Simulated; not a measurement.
Write the native input for the program that does the following.

```
Task                : single point
Functional          : r2SCAN0
Potentials or basis : built-in PAW
Cutoff              : 500 eV (not typed: the program's choice for these potentials)
k mesh              : 6 × 6 × 5
Occupations         : fermi-dirac, width 0.05 eV
Spin                : collinear spin, ferromagnetic start
Starting moments    : [3.0, 0.0, 0.0] μB
```

Crystal: CrB2.

```xyz
3
Lattice="2.9700 0.0000 0.0000 -1.4850 2.5721 0.0000 0.0000 0.0000 3.0700" Properties=species:S:1:pos:R:3 pbc="T T T"
Cr    0.0000    0.0000    0.0000
B     1.4850    0.8574    1.5350
B     0.0000    1.7147    1.5350
```

The input as run:

input.yaml

```yaml
crystal:
  lattice:
    - [2.97, 0.0, 0.0]
    - [-1.485, 2.5720954492, 0.0]
    - [0.0, 0.0, 3.07]
  atoms:
    - { symbol: Cr, position: [0.0, 0.0, 0.0], spin: 3.0 }
    - { symbol: B, position: [0.6666666667, 0.3333333333, 0.5] }
    - { symbol: B, position: [0.3333333333, 0.6666666667, 0.5] }
hamiltonian:
  xc: r2scan0
  pseudopotentials: { kind: paw }
magnetization:
  spin_polarized: true
kpoints:
  mp_grid: { grid: [6, 6, 5] }
scf:
  occupations: { method: fermi_dirac, width: 0.05 }
output:
  forces: true
  stress: true
  eigenvalues: true
  write_density: true
  write_potential: true
  elf: true
  volumetric_format: npy
```

Potentials or basis: built-in PAW.

Launch:

```console
$ dft run input.yaml --threads 2 --pin off --max-ram 5632MiB --backend cpu --events-out ev --progress --plain --runs-dir out
```

Results of the run:

```
Pressure               : 3.1 GPa
Band gap on the k mesh : none (metal or under the smearing width)
Net moment             : 2.31 μB per cell
Absolute moment        : 2.85 μB per cell
Site moments           : Cr +2.39; B -0.07 μB
```

Caveat: the k mesh is coarse (spacing up to 0.41 Å⁻¹), so the values aren't converged, least of all with exact exchange; the magnetic or orbital state may not be the lowest; a cell with one magnetic atom can't hold antiferromagnetic order, which such compounds often take; the PAW data sets come from PBE, with cores solved anew for the run's functional, which leaves a small shift of forces and pressure; the thresholds are loose for stress.

Wall time 42 s on 2 threads of Arm Neoverse V2 (shared host), peak memory 0.92 GiB.
